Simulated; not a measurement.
# CoO (P3m1): a series of runs

Runs on CoO. Level: PBE. Tasks: single point.

Everything below comes from runs of the program. Logs are shortened: lines on timing, memory, paths and dates and some standing lists are left out, and cuts for length are marked.

### Step 1. The crystal as given

Symmetry: P6_3mc, No. 186, hexagonal system. The conventional cell has a = 3.198 Å, b = 3.198 Å, c = 5.229 Å, α = 90.00°, β = 90.00°, γ = 120.00°. Co (site symmetry 3m) is surrounded by 4 O at 1.93 to 1.97 Å. O (site symmetry 3m) is surrounded by 4 Co at 1.93 to 1.97 Å.

Measurements of this composition are mostly on another form, of space group No. 225.

### Step 2. Single point, PBE

Input file input.yaml:

```yaml
crystal:
  lattice:
    - [3.1976457435, 0.0, 0.0]
    - [-1.5988228718, 2.7692424462, 0.0]
    - [0.0, 0.0, 5.22870971]
  atoms:
    - { symbol: Co, position: [0.3333333333, 0.6666666667, 0.50336241] }
    - { symbol: Co, position: [0.0, 0.0, 0.00347414] }
    - { symbol: O, position: [0.3333333333, 0.6666666667, 0.8715556] }
    - { symbol: O, position: [0.0, 0.0, 0.37160885] }
hamiltonian:
  xc: pbe
  pseudopotentials: { kind: paw }
kpoints:
  mp_grid: { grid: [10, 10, 5] }
scf:
  occupations: { method: fermi_dirac, width: 0.05 }
output:
  forces: true
  stress: true
  eigenvalues: true
```

Potentials or basis: built-in PAW.

The run is started by

```console
> dft run input.yaml --threads 2 --pin off --max-ram 5632MiB --backend cpu --events-out ev --progress --plain --runs-dir out
```

The log of the run:

```text
Warning: RAYON_NUM_THREADS=2 ignored (pool sized by the plan → 2); use --threads N
Engine: dft, x86_64-unknown-linux-gnu
Pseudopotentials: kind: paw
Pseudopotential: Co, paw, valence charge 17, recommended cutoff 420 eV (normal), Co.paw
Pseudopotential: O, paw, valence charge 6, recommended cutoff 420 eV (normal), O.paw
Functional definition: PBE
  parameter kappa = 0.804
  parameter beta = 0.06672455060314922
  exchange = pbe_x(kappa = kappa, mu = beta*pi^2/3)
  correlation = pbe_c(beta = beta)
Crystal: 4 atoms, lattice volume = 46.301 Å³
Basis set: ecut = 420 eV, 917 PW (Γ), exchange–correlation on 48×48×72 points (8 copies of the dense FFT grid, shifted against one another)
Bands: 28, of which v1, the nominal top of the filled ones, is band 23 counted from 1 (22 counted from 0)
Symmetry: 6 space group operations
Space group: P3m1 (ITA 156), of the structure as read, at distance tolerance 3.6e-5 Å
k-points: 58 of 500 (time reversal used)
Non-local potential: Co, projectors of the file, l = 0: 3, l = 1: 2, l = 2: 3, l = 3: 1
Non-local potential: O, projectors of the file, l = 0: 2, l = 1: 2, l = 2: 1
PAW form: soft (Blöchl's): semilocal exchange-correlation on the pseudo side does not see the compensation charge
PAW one-centre angular grid: Co, 590 points (default); XC on 64 Gauss nodes
PAW one-centre angular grid: O, 110 points (default); XC on 64 Gauss nodes
Initial density: superposition of atomic densities (neutral atoms: chi_scale 0, normalization atom), corrected by the library's trained network
Initial wavefunctions: pseudopotential atomic-orbital guess
Functional: x = pbe(κ = 0.804, μ = 0.2195149727645171), c = pbe(β = 0.06672455060314922)
SCF iter   1: F=—  HF=-11383.907837 eV  |F-HF|=—  |Δ(HF+E_count)|=         —  Δρ=1.05e-2  dr2=1.33e-2  ethr=1.77e-3  ⟨swp⟩=6.0  Hψ=5931  notcnv=0
preconditioner: auto → LDOS  [metal: Δε(μ)=0.022 eV  Ē_g=7.832 eV  σ=0.050 eV  W_gap=0.11  n_scr=22 (ndim 8)  ℏωp=29.9 eV  f_vac=0.033  D(μ)=6.41/eV (n_scr^D=98)  β→1.0]
SCF iter   2: F=—  HF=-11383.915262 eV  |F-HF|=—  |Δ(HF+E_count)|=   7.43e-3  Δρ=1.58e-2  dr2=2.63e-2  ethr=2.89e-5  ⟨swp⟩=2.0  Hψ=3712  notcnv=0
SCF iter   3: F=—  HF=-11383.905047 eV  |F-HF|=—  |Δ(HF+E_count)|=   1.02e-2  Δρ=2.07e-3  dr2=8.90e-4  ethr=2.89e-5  ⟨swp⟩=2.6  Hψ=2831  notcnv=0
SCF iter   4: F=—  HF=-11383.904917 eV  |F-HF|=—  |Δ(HF+E_count)|=   1.30e-4  Δρ=9.45e-4  dr2=2.64e-4  ethr=1.93e-6  ⟨swp⟩=2.0  Hψ=2314  notcnv=0
SCF iter   5: F=—  HF=-11383.904882 eV  |F-HF|=—  |Δ(HF+E_count)|=   3.42e-5  Δρ=3.02e-4  dr2=2.71e-5  ethr=5.74e-7  ⟨swp⟩=2.7  Hψ=2818  notcnv=0
SCF iter   6: F=—  HF=-11383.905009 eV  |F-HF|=—  |Δ(HF+E_count)|=   1.26e-4  Δρ=1.00e-4  dr2=3.90e-6  ethr=5.88e-8  ⟨swp⟩=2.0  Hψ=2371  notcnv=0
SCF iter   7: F=-11383.905008 eV  HF=-11383.905009 eV  |F-HF|=2.24e-8  |Δ(HF+E_count)|=   1.04e-7  Δρ=1.29e-5  dr2=5.71e-8  ethr=2.17e-10  ⟨swp⟩=3.8  Hψ=7030  notcnv=0
SCF 1 converged in 7 iterations: F = -11383.905008 eV  dr2 = 5.71e-8
SCF converged after 7 iterations
Free energy (F): -11383.905008 eV
Harris-Foulkes:  -11383.905009 eV  (|F-HF|=2.24e-8)
Internal energy: -11383.852423 eV  (E = F + TS)
E sigma→0 (E₀):  -11383.878716 eV
Entropy (-TS):   -0.052585 eV (-13.146 meV/atom)
Fermi energy:    10.942386 eV
--- Per-component energies (eV) ---
  E_band       = -738.782573
  E_kinetic    = 1238.335209
  E_local      = -7801.108332  (includes V_loc(G=0)·N_el)
  E_nonlocal   = 1023.366444
  E_hartree    = 3222.120159
  E_xc         = -456.951296
  E_vxc        = -587.177682  (∫ρ·V_xc dr)
  E_paw        = -3351.302915  (= ΣΔE_a)
  E_vpaw       = -1056.435773  (= ΣTr[D̂ρ^β])
  E_aug_tail   = 0.005106  (compensation charges beyond the density's cutoff)
  E_ewald      = -5258.316798
  E_smearing   = -0.052585  (= −TS)
  E_closure    = -0.000000  (closes the sum)
  Σ components = -11383.905008   (vs F -11383.905008, Δ=0.00e0)
--- Forces (eV/Å), atoms counted from 1 ---
  atom   1  Co    -0.00000000    -0.00000000    -0.07789082
  atom   2  Co     0.00000000    -0.00000000    -0.08027292
  atom   3  O     -0.00000000     0.00000000     0.07835998
  atom   4  O      0.00000000    -0.00000000     0.07989388
  max |Σ_I F_I| component: 9.01e-5 eV/Å
--- Stress (GPa, compression-positive) ---
      -17.464848       0.000000       0.000000
        0.000000     -17.464848      -0.000000
        0.000000      -0.000000      -9.570041
  P = ⅓ Tr σ = -14.8332 GPa (-148.332 kbar)
--- Band table (eV; the first three rows and the last of 58) ---
  k-point 0: bands = ["-83.9775", "-83.9758", "-47.3116", "-47.2936", "-47.2936", "-47.2899", "-47.2899", "-47.2890", "-9.3290", "-8.7144", "3.8212", "5.0803", "5.2275", "5.2275", "5.4728", "5.4728", "9.5204", "9.5204", "9.9069", "10.0081", "10.0081", "11.1466", "11.3280", "11.3280", "12.1611", "12.2423", "12.2423", "16.5349"]
  k-point 1: bands = ["-83.9773", "-83.9760", "-47.3095", "-47.2932", "-47.2932", "-47.2912", "-47.2903", "-47.2903", "-9.2715", "-8.7742", "3.8764", "4.8761", "5.2439", "5.2439", "5.4415", "5.4415", "9.5803", "9.5803", "9.9844", "9.9844", "10.1369", "11.3099", "11.3993", "11.3993", "12.1477", "12.1477", "12.2950", "15.6822"]
  k-point 2: bands = ["-83.9769", "-83.9764", "-47.3038", "-47.2968", "-47.2923", "-47.2923", "-47.2911", "-47.2911", "-9.1198", "-8.9297", "4.0779", "4.4493", "5.2934", "5.2934", "5.3689", "5.3689", "9.7291", "9.7291", "9.8889", "9.8889", "10.6745", "11.1859", "11.6121", "11.6121", "11.9028", "11.9028", "13.0906", "14.3527"]
  k-point 57: bands = ["-83.9756", "-83.9753", "-47.3091", "-47.3086", "-47.3025", "-47.3007", "-47.2948", "-47.2941", "-8.6038", "-8.5807", "4.2698", "4.2805", "4.7683", "4.7761", "5.6955", "5.7105", "9.3160", "9.4515", "9.9407", "9.9502", "10.3181", "10.3258", "10.5649", "10.6248", "11.0886", "11.1493", "17.8528", "18.0914"]
```

Wall time 3.4 s (2 threads of Intel Xeon Platinum 8259CL at 2.50GHz (Skylake/Cascade Lake), shared host); peak memory 0.39 GiB.

What came out:

| Item | Value |
| --- | --- |
| Free energy | -11383.9050 eV |
| Pressure | -14.8 GPa |
| Largest force | 0.080 eV/Å |
| Band gap on the k mesh | none (metal or under the smearing width) |

Forces on the atoms (eV/Å):
```
Co   0.000  0.000 -0.078
Co   0.000  0.000 -0.080
O    0.000  0.000  0.078
O    0.000  0.000  0.080
```

Levels at points of the mesh, in eV from the Fermi level:
```
            k point  band 20  band 21  band 22  band 23  band 24  band 25  band 26  band 27
 (0.00, 0.00, 0.00)    -0.93    -0.93     0.20     0.39     0.39     1.22     1.30     1.30
(0.00, -0.50, 0.00)    -0.95    -0.94    -0.80    -0.47    -0.34     0.49     0.57     5.81
```

Caveat: the pressure holds a Pulay correction of +0.6 GPa for the finite cutoff; the run has no spin polarisation; semilocal functionals often make such compounds metallic where correlation or magnetic order opens a gap, which also shifts bond lengths. Spin polarisation is off, so any magnetic state and its effect on volume and gap are missing.

### Step 3. Single point, PBE, collinear spin, ferromagnetic start

Edit input.yaml of step 2 so:

```diff
@@ -6,4 +6,4 @@
   atoms:
-    - { symbol: Co, position: [0.3333333333, 0.6666666667, 0.50336241] }
-    - { symbol: Co, position: [0.0, 0.0, 0.00347414] }
+    - { symbol: Co, position: [0.3333333333, 0.6666666667, 0.50336241], spin: 2.0 }
+    - { symbol: Co, position: [0.0, 0.0, 0.00347414], spin: 2.0 }
     - { symbol: O, position: [0.3333333333, 0.6666666667, 0.8715556] }
@@ -13,2 +13,4 @@
   pseudopotentials: { kind: paw }
+magnetization:
+  spin_polarized: true
 kpoints:
```

Potentials or basis: built-in PAW.

The run is started by

```console
> dft run input.yaml --threads 2 --pin off --max-ram 5632MiB --backend cpu --events-out ev --progress --plain --runs-dir out
```

Run time: 24 s. Hardware: 2 threads of Intel Xeon Platinum 8259CL at 2.50GHz (Skylake/Cascade Lake), shared host; peak memory 0.51 GiB.

The run converged. Its results:

* Free energy: -11384.8993 eV
* Pressure: -0.6 GPa
* Largest force: 0.173 eV/Å
* Net moment: 0.00 μB per cell
* Absolute moment: 5.10 μB per cell
* Site moments: Co +2.13, -2.13; O -0.15, +0.15 μB

Forces on the atoms (eV/Å):
```
Co   0.000  0.000  0.173
Co   0.000  0.000  0.166
O    0.000  0.000 -0.169
O    0.000  0.000 -0.170
```

Stress tensor (GPa, compression positive):
```
-0.90  0.00  0.00
 0.00 -0.90  0.00
 0.00  0.00 -0.09
```

Levels at points of the mesh, in eV from the Fermi level:
Spin up:
```tsv
k point	band 19	band 20	band 21	band 22	band 23	band 24	band 25	band 26	band 27	band 28
(0.00, 0.00, 0.00)	-1.74	-1.06	-1.06	-0.11	-0.11	0.15	1.63	2.10	2.10	5.49
(0.00, -0.50, 0.00)	-1.99	-1.86	-1.45	-0.39	-0.14	0.08	0.83	1.35	5.72	6.09
```
Spin down:
```
            k point  band 19  band 20  band 21  band 22  band 23  band 24  band 25  band 26  band 27  band 28
 (0.00, 0.00, 0.00)    -1.74    -1.06    -1.06    -0.11    -0.11     0.15     1.63     2.10     2.10     5.49
(0.00, -0.50, 0.00)    -1.99    -1.86    -1.45    -0.39    -0.14     0.08     0.83     1.35     5.72     6.09
```

Caveat: the pressure holds a Pulay correction of +0.7 GPa for the finite cutoff; the starting moments weren't kept.
